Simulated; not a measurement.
## Relaxation path: BaSi₂

DFT, PBEsol, PAW with the program's default frozen-core files, scalar-relativistic; a Γ-centred 10×10×7 k mesh, Fermi–Dirac smearing of 0.05 eV, no spin polarisation. The run relaxes cell and atoms at a target pressure of 0 GPa.

Command: `dft run input.yaml --threads 1 --pin off --max-ram 3072MiB --backend cpu --events-out ev --progress --plain --runs-dir out` It took 20 s on 1 thread of Arm Neoverse V2, with other jobs on the host, peak memory 0.38 GiB.

```yaml
crystal:
  lattice:
    - [4.047, 0.0, 0.0]
    - [-2.0235, 3.5048048091, 0.0]
    - [0.0, 0.0, 5.33]
  atoms:
    - { symbol: Ba, position: [0.0, 0.0, 0.0] }
    - { symbol: Si, position: [0.3333333333, 0.6666666667, 0.432] }
    - { symbol: Si, position: [0.6666666667, 0.3333333333, 0.568] }
kpoints:
  mp_grid: { grid: [10, 10, 7] }
scf:
  occupations: { method: fermi_dirac, width: 0.05 }
hamiltonian:
  xc: pbesol
  pseudopotentials: { kind: paw }
output:
  forces: true
  stress: true
relax:
  f_tol: 0.005
  max_steps: 50
  cell: {}
```

Each step lists its free energy a cell above the last geometry, the pressure, the cell vectors (Å), and Cartesian positions (Å) with forces (eV/Å).

The first step:

```
step 1  dF = 17.63 meV  P = -1.28 GPa
  cell 4.0470 0.0000 0.0000  -2.0235 3.5048 0.0000  0.0000 0.0000 5.3300
  Ba 0.0000 0.0000 0.0000   0.0000 0.0000 0.0000
  Si 0.0000 2.3365 2.3026   0.0000 0.0000 0.1379
  Si 2.0235 1.1683 3.0274   0.0000 0.0000 -0.1379
```

Spin–orbit coupling is left out, which matters for the heavy atoms. The PAW files were made under PBE.

Question: Where does the relaxation end, and by which steps?

Answer: After 4 geometries, with conventional a, b, c = 4.035, 4.035, 5.194 Å, at 24.410 Å³/atom (-3.13 % against the start) in space group P-3m1, with a shortest distance of 2.406 Å. The further steps:
```
step 2  dF = 6.66 meV  P = -0.33 GPa
  cell 4.0365 0.0000 0.0000  -2.0182 3.4957 0.0000  0.0000 0.0000 5.2512
  Ba 0.0000 0.0000 0.0000   0.0000 0.0000 0.0000
  Si 0.0000 2.3305 2.2764   0.0000 0.0000 0.1436
  Si 2.0182 1.1652 2.9748   0.0000 0.0000 -0.1436
step 3  dF = 0.43 meV  P = -0.24 GPa
  cell 4.0455 0.0000 0.0000  -2.0227 3.5035 0.0000  0.0000 0.0000 5.1864
  Ba 0.0000 0.0000 0.0000   0.0000 0.0000 0.0000
  Si 0.0000 2.3357 2.2953   0.0000 0.0000 -0.0082
  Si 2.0227 1.1678 2.8912   0.0000 0.0000 0.0082
step 4  dF = 0.00 meV  P = 0.03 GPa
  cell 4.0348 0.0000 0.0000  -2.0174 3.4942 0.0000  0.0000 0.0000 5.1943
  Ba 0.0000 0.0000 0.0000   0.0000 0.0000 0.0000
  Si 0.0000 2.3295 2.2955   0.0000 0.0000 -0.0031
  Si 2.0174 1.1647 2.8988   0.0000 0.0000 0.0031
step 5  dF = 0.16 meV  P = 0.03 GPa  (same geometry on a basis chosen anew; earlier energies don't compare to the last digit)
  cell 4.0348 0.0000 0.0000  -2.0174 3.4942 0.0000  0.0000 0.0000 5.1943
  Ba 0.0000 0.0000 0.0000   0.0000 0.0000 0.0000
  Si 0.0000 2.3295 2.2955   0.0000 0.0000 -0.0033
  Si 2.0174 1.1647 2.8988   0.0000 0.0000 0.0033
```
